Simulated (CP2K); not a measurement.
## TiSi under changes of volume

One of the cells (14.684 Å³/atom); the others are scaled copies at fixed shape and fractional positions:

```
Ti Si
1.0
     3.79895    0.00000    0.00000
     0.00000    2.80027    0.00000
     0.00000    0.46896    2.76073
Ti Si
1 1
Direct
  0.00000 0.04484 0.04484
  0.50000 0.55666 0.55666
```

The cell comes from a database or a generator and needn't be the stable form of this composition.

```yaml
Program: CP2K 2026.2
Functional: PBEsol
Potentials_or_basis: POTENTIAL_UZH Ti GTH-PBE-q12, Si GTH-PBE-q4; TZVP-MOLOPT-PBE-GTH basis
Density_cutoff: 6123 eV
k_mesh: 7 × 10 × 10
Occupations: fermi-dirac, width 0.05 eV
Spin: no spin polarisation
```

```csv
volume (Å³/atom),energy over the lowest point (meV/atom),pressure (GPa),largest force (eV/Å)
13.803,8.21,5.6,0.082
14.097,1.12,2.2,0.076
14.391,0.00,-0.9,0.069
14.684,4.23,-3.7,0.062
14.978,13.33,-6.2,0.054
15.272,?,?,?
15.566,44.05,-10.5,0.044
```

Question: What does the run at 15.272 Å³/atom give?

Answer: Energy over the lowest point 26.62 meV/atom; pressure -8.5 GPa; largest force 0.049 eV/Å.

Worked out: A Birch-Murnaghan fit of order 3 (a polynomial in V^(-2/3)) to the other rows has its minimum at 14.30 Å³/atom with B0 = V·E''(V) = 147 GPa and B' = 4.2 at fixed shape and positions, which overstates the stiffness. It gives 26.74 meV/atom at 15.272 Å³/atom, against the run's 26.62, and -dE/dV = -8.4 GPa, against -8.5.

Energies are extrapolated to zero smearing.

Caveats: the potentials were made for another functional, which shifts forces and pressure; the basis of atomic orbitals isn't converged, which shifts pressures, moduli and gaps.

Timing: 7 timed runs behind this (PBEsol single point; inputs of 2 atoms) needed 63 s to 1.7 min of wall time each (median 66 s), on one thread of Arm Neoverse V2. Launch command: `OMP_NUM_THREADS=1 cp2k.psmp -i tisi_eos.inp -o tisi_eos.out`. The hosts were shared, so the times are rough.
